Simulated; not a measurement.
Crystal: Au.

```
CELL_PARAMETERS angstrom
2.90000 0.00000 0.00000
-1.45000 2.51147 0.00000
0.00000 0.00000 4.88000
ATOMIC_POSITIONS crystal
Au 0.66667 0.33333 0.25000
Au 0.33333 0.66667 0.75000
```

This isn't the form of Au at room conditions, which is fcc.

```yaml
Program: an electronic-structure code
Task: relaxation of cell and atoms
Functional: HF
Potentials_or_basis: built-in PAW
Cutoff: "420 eV (not typed: the program's choice for these potentials)"
k_mesh: 6 × 6 × 3
Occupations: fermi-dirac, width 0.05 eV
Spin: no spin polarisation
```

At the start: volume 17.77 Å³/atom.

Problem. Where does the relaxation end?

Solution. It ends after 6 steps and the volume is 20.71 Å³/atom (+16.5 %); space group P6_3/mmc (No. 194, to 0.05 Å).

The path:
| step | energy change (eV) | largest force (eV/Å) | volume (Å³) |
| --- | --- | --- | --- |
| 1 | 0.0000 | 0.0000 | 35.54 |
| 2 | -0.2297 | 0.0000 | 39.43 |
| 3 | -0.2548 | 0.0000 | 40.68 |
| 4 | -0.2582 | 0.0000 | 41.31 |
| 5 | -0.2579 | 0.0000 | 41.42 |
| 6 | -0.2967 | 0.0000 | 41.42 |

Final structure:
```
Au
1.0
     2.98788    0.00000    0.00000
    -1.49394    2.58758    0.00000
     0.00000    0.00000    5.35752
Au
2
Cartesian
  1.4939 0.8625 1.3394
  0.0000 1.7251 4.0181
```

Caveat: the k mesh is coarse (spacing up to 0.43 Å⁻¹), so the values aren't converged, least of all with exact exchange; the volume moved by over 15 %; the plane-wave basis is chosen anew once the cell has moved, so the energies of steps on either side of that aren't comparable; the pressure holds a Pulay correction of +0.8 GPa for the finite cutoff; the volume moved by +17 % from the deposited cell, more than functionals usually miss; the PAW data sets come from PBE, with cores solved anew for the run's functional, which leaves a small shift of forces and pressure.

Timing: the HF cell relaxation behind this (2 atoms in its input) took 37 s of wall time on one NVIDIA H100 GPU, with 2 threads of AMD EPYC 7R13 (Zen 3). The host was shared, and the program was a development build.
